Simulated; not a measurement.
Wanted: the native input for a run.

```
Task                : relaxation of cell and atoms
Functional          : PBEsol
Potentials or basis : built-in PAW
Cutoff              : 420 eV (not typed: the program's choice for these potentials)
k mesh              : 9 × 9 × 9
Occupations         : fermi-dirac, width 0.05 eV
Spin                : collinear spin, ferromagnetic start
Starting moments    : [7.0, 0.0, 0.0, 0.0, 0.0] μB
```

EuGa4:

```
Eu Ga
1.0
    -2.21000    2.21000    5.36000
     2.21000   -2.21000    5.36000
     2.21000    2.21000   -5.36000
Eu Ga
1 4
Direct
  0.00000 0.00000 0.00000
  0.62000 0.62000 0.00000
  0.38000 0.38000 0.00000
  0.25000 0.75000 0.50000
  0.75000 0.25000 0.50000
```

These files were run (other wordings do the same):

input.yaml

```yaml
crystal:
  lattice:
    - [-2.21, 2.21, 5.36]
    - [2.21, -2.21, 5.36]
    - [2.21, 2.21, -5.36]
  atoms:
    - { symbol: Eu, position: [0.0, 0.0, 0.0], spin: 7.0 }
    - { symbol: Ga, position: [0.62, 0.62, 0.0] }
    - { symbol: Ga, position: [0.38, 0.38, 0.0] }
    - { symbol: Ga, position: [0.25, 0.75, 0.5] }
    - { symbol: Ga, position: [0.75, 0.25, 0.5] }
hamiltonian:
  xc: pbesol
  pseudopotentials: { kind: paw }
magnetization:
  spin_polarized: true
kpoints:
  mp_grid: { grid: [9, 9, 9] }
scf:
  occupations: { method: fermi_dirac, width: 0.05 }
output:
  forces: true
  stress: true
  eigenvalues: true
relax:
  f_tol: 0.01
  max_steps: 40
  cell: { stress_tol: 0.05 }
```

Potentials or basis: built-in PAW.

Command:

```bash
$ dft run input.yaml --threads 2 --pin off --max-ram 5632MiB --backend cpu --events-out ev --progress --plain --runs-dir out
```

Results of the run:

- Relaxed volume: 19.58 Å³/atom
- Relaxed cell: a = 6.051 Å, b = 6.051 Å, c = 6.051 Å, α = 138.05°, β = 138.05°, γ = 60.83°
- Space group after relaxing (to 0.05 Å): I4/mmm (No. 139)
- Energy gained by relaxing: 19.3 meV/atom
- Ionic steps: 6
- Pressure after relaxing: 0.0 GPa
- Band gap on the k mesh: none (metal or under the smearing width)
- Net moment: 6.86 μB per cell
- Absolute moment: 7.07 μB per cell
- Site moments: Eu +6.77; Ga -0.01, -0.02 μB

Caveat: the plane-wave basis is chosen anew once the cell has moved, so the energies of steps on either side of that aren't comparable; spin-orbit coupling is left out, which moves the levels of the heavy elements; without U or exact exchange the f levels are misplaced, which can close gaps and shift moments and volumes; the PAW data sets come from PBE, with cores solved anew for the run's functional, which leaves a small shift of forces and pressure.

It took 2.2 min on 2 threads of Intel(R) Xeon(R) Platinum 8375C CPU @ 2.90GHz (Ice Lake) (shared host), peak memory 0.89 GiB.
